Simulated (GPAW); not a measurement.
# ZnO (zincite) (P6_3mc) in GPAW: further runs, part 2 of 2

GPAW 26.7.0. The steps go on from the part before.

### Step 4. Band structure, LDA

The input, run.py:

```python
from ase.dft.bandgap import bandgap
from ase.io import read, write
from ase.units import GPa
from gpaw import GPAW, PW

atoms = read('ZnO.cif')

calc = GPAW(mode=PW(1600),
            xc='LDA',
            kpts={'size': (6, 6, 3), 'gamma': True},
            occupations={'name': 'fermi-dirac', 'width': 0.05},
            setups='hgh',
            nbands=-13,
            convergence={'density': 1e-05, 'energy': 1e-05},
            maxiter=150,
            txt='gpaw.txt')
atoms.calc = calc
energy = atoms.get_potential_energy()
forces = atoms.get_forces()
stress = atoms.get_stress()
calc.write('gs.gpw')
write('result.traj', atoms)
print(f'Energy: {energy:.6f} eV')
print('Forces (eV/A):')
print(forces.round(4))
print('Stress (GPa):', (stress / GPa).round(3))
print('Fermi level:', round(calc.get_fermi_level(), 4), 'eV')
print(f'Gap: {bandgap(calc)[0]:.4f} eV, direct: {bandgap(calc, direct=True)[0]:.4f} eV')

path = atoms.cell.bandpath('GMKGALHA,LM,KH', npoints=60, eps=1e-4)
bs_calc = calc.fixed_density(kpts=path, symmetry='off', nbands=-23,
                             convergence={'bands': 'CBM+6.0', 'eigenstates': 1e-6}, txt='bands.txt')
bs = bs_calc.band_structure()
bs.write('bs.json')
print(f'Gap on the path: {bandgap(bs_calc)[0]:.4f} eV')
```

The input, ZnO.cif:

```cif
data_ZnO
_cell_length_a 3.24930800
_cell_length_b 3.24930800
_cell_length_c 5.20570900
_cell_angle_alpha 90.00000000
_cell_angle_beta 90.00000000
_cell_angle_gamma 120.00000000
_space_group_name_H-M_alt 'P6_3mc'
_space_group_name_Hall 'P 6c -2c'
_space_group_IT_number 186
loop_
_space_group_symop_operation_xyz
'x,y,z'
'x-y,x,z+1/2'
'-y,x-y,z'
'-x,-y,z+1/2'
'-x+y,-x,z'
'y,-x+y,z+1/2'
'y,x,z+1/2'
'x,x-y,z'
'x-y,-y,z+1/2'
'-y,-x,z'
'-x,-x+y,z+1/2'
'-x+y,y,z'
loop_
_atom_site_label
_atom_site_type_symbol
_atom_site_symmetry_multiplicity
_atom_site_Wyckoff_symbol
_atom_site_fract_x
_atom_site_fract_y
_atom_site_fract_z
_atom_site_occupancy
Zn1 Zn 2 b 0.6666666667 0.3333333333 0.0000000000 1
O1 O 2 b 0.3333333333 0.6666666667 0.8790100000 1
```

Potentials or basis: HGH pseudopotentials, pw.

Command:

```bash
> OMP_NUM_THREADS=1 python run.py
```

gpaw.txt:

```text
__  _  _
 | _ |_)|_||  |
 |__||  | ||/\| - 26.7.0

Input parameters:
  mode=PW(ecut=1600.0),
  convergence={'density': 1e-05, 'energy': 1e-05},
  kpts=MonkhorstPack(size=(6, 6, 3), gamma=True),
  maxiter=150,
  nbands=-13,
  occupations=Occupations(name='fermi-dirac', width=0.05),
  setups={'default': 'hgh'},
  xc=XC(name='LDA')

Diagonalizing LCAO Hamiltonian
Converting LCAO to pw mode

        O

        Zn

           O

           Zn

Atoms  # Å, Bohr magnetons
|   | symbol |         x |        y |        z |    initial magnetic moments |
|---|--------|-----------|----------|----------|-----------------------------|
| 0 |     Zn |  1.624654 | 0.937994 | 0.000000 | ( 0.0000,  0.0000,  0.0000) |
| 1 |     Zn |  0.000000 | 1.875989 | 2.602854 | ( 0.0000,  0.0000,  0.0000) |
| 2 |      O | -0.000000 | 1.875989 | 4.575870 | ( 0.0000,  0.0000,  0.0000) |
| 3 |      O |  1.624654 | 0.937994 | 1.973016 | ( 0.0000,  0.0000,  0.0000) |

Unit cell  # Å
[... 152 lines left out ...]
Converged in 10 steps
Energy contributions relative to reference atoms: (reference = 0.000000)

Energy contributions:
  Kinetic:         746.715085
  Coulomb:       -1373.115909
  Zero:            -96.671383
  External:          0.000000
  Xc:             -213.377123
  Entropy:          -0.000000
  Spinorbit:         0.000000
  ----------------------------
  Free energy:    -936.449330
  Extrapolated:   -936.449330

dipole moment: (-0.000002, 0.000001, -3.829964)  # |e|*Ang

Fermi level: 1.388
Eigenvalues  # (at kpt = [0.000, 0.000, 0.000])
| band index |      eig [eV] | occ [0-2] |
|------------|---------------|-----------|
|          0 |       -16.129 |     2.000 |
|          1 |       -15.176 |     2.000 |
|          2 |        -4.018 |     2.000 |
|          3 |        -0.205 |     2.000 |
|          4 |        -0.204 |     2.000 |
|          5 |         0.353 |     2.000 |
[... 8 lines left out ...]
|         14 |        15.626 |     0.000 |
|         15 |        15.666 |     0.000 |
|        ... |               |           |
|         20 |        21.310 |     0.000 |

Gap: 2.313 eV
Transition (v -> c):
  (s=0, k=0, n=7, [0.00, 0.00, 0.00]) -> (s=0, k=0, n=8, [0.00, 0.00, 0.00])
No difference between direct/indirect transitions

Forces  # eV/Ang
|        x |        y |        z |
|----------|----------|----------|
| -0.00000 |  0.00000 |  0.04087 |  # Zn   0
|  0.00000 | -0.00000 |  0.04078 |  # Zn   1
|  0.00000 |  0.00000 | -0.03931 |  # O    2
| -0.00000 |  0.00000 | -0.04724 |  # O    3

Stress tensor  # eV/Ang^3
|         x |         y |         z |
|-----------|-----------|-----------|
|  0.403809 | -0.000000 | -0.000000 |
| -0.000000 |  0.403809 |  0.000000 |
| -0.000000 |  0.000000 |  0.394726 |

# Writing to gs.gpw (mode='')
```

bands.txt:

```text
Diagonalizing LCAO Hamiltonian
Converting LCAO to pw mode
convergence criteria:
- Maximum integral of absolute [eigenst]ate change: 1e-06 eV^2 / valence electron
maximum number of iterations: 150

SCF iterations
|iter     | |      energy | eigst |  dens |
[... 66 lines left out ...]
         [0.5       , 0.        , 0.25      ],
         [0.5       , 0.        , 0.125     ],
         [0.5       , 0.        , 0.        ],
         [0.33333333, 0.33333333, 0.        ],
         [0.33333333, 0.33333333, 0.1       ],
         [0.33333333, 0.33333333, 0.2       ],
         [0.33333333, 0.33333333, 0.3       ],
         [0.33333333, 0.33333333, 0.4       ],
         [0.33333333, 0.33333333, 0.5       ]])),
  maxiter=150,
  nbands=-23,
  occupations=Occupations(name='fermi-dirac', width=0.05),
  setups={'default': 'hgh'},
  symmetry=Symmetry(point_group=False, time_reversal=False),
  xc=XC(name='LDA')
```

Results:

```
Free energy             : -936.4493 eV
Pressure                : -64.2 GPa
Largest force           : 0.047 eV/Å
Band gap on the k mesh  : 2.31 eV, direct
Band gap along the path : 2.31 eV, direct
```

Forces in eV/Å, atoms in the order of the input:
```
Zn   0.000  0.000  0.041
Zn   0.000  0.000  0.041
O    0.000  0.000 -0.039
O    0.000  0.000 -0.047
```

Levels at the corners of the path, in eV from the valence-band top:
| point | band 4 | band 5 | band 6 | band 7 | band 8 | band 9 | band 10 |
| --- | --- | --- | --- | --- | --- | --- | --- |
| Γ | -0.62 | -0.62 | -0.06 | -0.06 | 0.00 | 2.31 | 6.59 |
| M | -3.15 | -2.43 | -1.61 | -1.14 | -0.54 | 7.17 | 7.90 |
| K | -3.02 | -3.02 | -1.68 | -1.68 | -1.56 | 8.49 | 9.05 |
| Γ | -0.62 | -0.62 | -0.06 | -0.06 | 0.00 | 2.31 | 6.59 |
| A | -2.64 | -0.34 | -0.34 | -0.34 | -0.34 | 4.95 | 4.95 |
| L | -4.08 | -1.10 | -1.10 | -1.03 | -1.03 | 6.81 | 6.81 |
| H | -3.62 | -2.55 | -2.55 | -0.74 | -0.74 | 8.94 | 8.94 |
| A | -2.64 | -0.34 | -0.34 | -0.34 | -0.34 | 4.95 | 4.95 |
| L | -4.08 | -1.10 | -1.10 | -1.03 | -1.03 | 6.81 | 6.81 |
| M | -3.15 | -2.43 | -1.61 | -1.14 | -0.54 | 7.17 | 7.90 |
| K | -3.02 | -3.02 | -1.68 | -1.68 | -1.56 | 8.49 | 9.05 |
| H | -3.62 | -2.55 | -2.55 | -0.74 | -0.74 | 8.94 | 8.94 |

Caveat: the k mesh is coarse; the pressure on the cell as given is tens of GPa; HGH potentials are hard and often keep d shells in the core, so these values are rough. Expect the measured gap to be larger: semilocal functionals such as LDA lack the derivative discontinuity.

### Step 5. Comparison with measurements

Step 2. A measured gap of ZnO is 3.37 eV (quoted in “Electronic structure of alkaline earth and post-transition metal oxides”, 2009, arxiv:0908.1581); the calculated 0.72 eV misses it by -2.65 eV. So large a miss can be the level of theory's own, or it may mean another phase, state or a wrong row. The value is that of PBEint, without temperature or zero-point motion.
